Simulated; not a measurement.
ZnO (P4_2/mnm), one atom moved along a line

Theory: DFT PBEsol, scalar-relativistic, plane waves, PAW. The runs took a 420 eV cutoff, a Γ-centred 6×6×8 mesh and Gaussian smearing (0.05 eV). No spin polarisation. Energies are free energies at this smearing, counted from the undisturbed cell; pressure is positive in compression.

Reference structure (relaxed at this level; this form isn't the usual structure):

```xyz
8
Lattice="5.5135 0.0000 0.0000 0.0000 5.5135 0.0000 0.0000 0.0000 3.2425" Properties=species:S:1:pos:R:3 pbc="T T T"
Zn    1.0039    1.0039    1.6212
Zn    4.5096    4.5096    1.6212
Zn    3.7606    1.7529    0.0000
Zn    1.7529    3.7606    0.0000
O     4.5099    1.0036    1.6212
O     1.0036    4.5099    1.6212
O     3.7603    3.7603    0.0000
O     1.7531    1.7531    0.0000
```

Atom 1 (Zn) is moved by x along the Cartesian unit vector (0.707, -0.707, 0.000); the cell and all other atoms stay fixed.

```
  x (Å)  ΔE (meV/cell)
-0.4500          717.6
-0.1500           72.6
 0.0000            0.0
 0.0750           17.9
 0.2250          166.1
 0.3000          302.0
 0.3750          484.3
```

Predict the gap on the mesh (eV) at each point.

```
  x (Å) gap on the mesh (eV)
-0.4500                  0.58
-0.1500                  0.69
 0.0000                  0.71
 0.0750                  0.70
 0.2250                  0.67
 0.3000                  0.64
 0.3750                  0.61
```

Cost: 7 runs of about 5.4 core-minutes in all, on Intel Xeon Processor @ 2.70GHz (shared hosts).